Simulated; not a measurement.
**AlNi3: the effect of functional**

AlNi3:

```
CELL_PARAMETERS angstrom
3.56942 0.00000 0.00000
0.00000 3.56942 0.00000
0.00000 0.00000 3.56942
ATOMIC_POSITIONS crystal
Ni 0.50000 0.50000 0.00000
Ni 0.50000 0.00000 0.50000
Ni 0.00000 0.50000 0.50000
Al 0.00000 0.00000 0.00000
```

The cell is a database's computed one.

The cell isn't the ideal one: volume scaled by 1.04.

Alike in all runs:

| Item | Value |
| --- | --- |
| Program | unnamed code |
| Task | single point |
| Potentials or basis | all-electron LAPW, scalar-relativistic |
| Cutoff | 278 eV (chosen from the basis error) |
| Basis error allowed | 0.002 eV/atom |
| k mesh | 8 × 8 × 8 |
| Occupations | fermi-dirac, width 0.05 eV |
| Spin | collinear spin, ferromagnetic start |
| Starting moments | [1.0, 1.0, 1.0, 0.0] μB |

```csv
functional,pressure (GPa),moment (μB)
LDA,-14.2,0.56
PBEsol,?,?
r2SCAN,-6.7,0.90
```

Problem. What does the run with functional PBEsol give?

Solution. Pressure -7.9 GPa; moment 0.70 μB.

Wall time of the runs with 4 atoms in the input: PBEsol single point, 11 s; LDA single point, 11 s; r2SCAN single point, 18 s. They ran on 4 threads of Intel Xeon Platinum 8488C (Sapphire Rapids). This isn't a like-for-like benchmark. The hosts were shared with other jobs. The program was a development build.
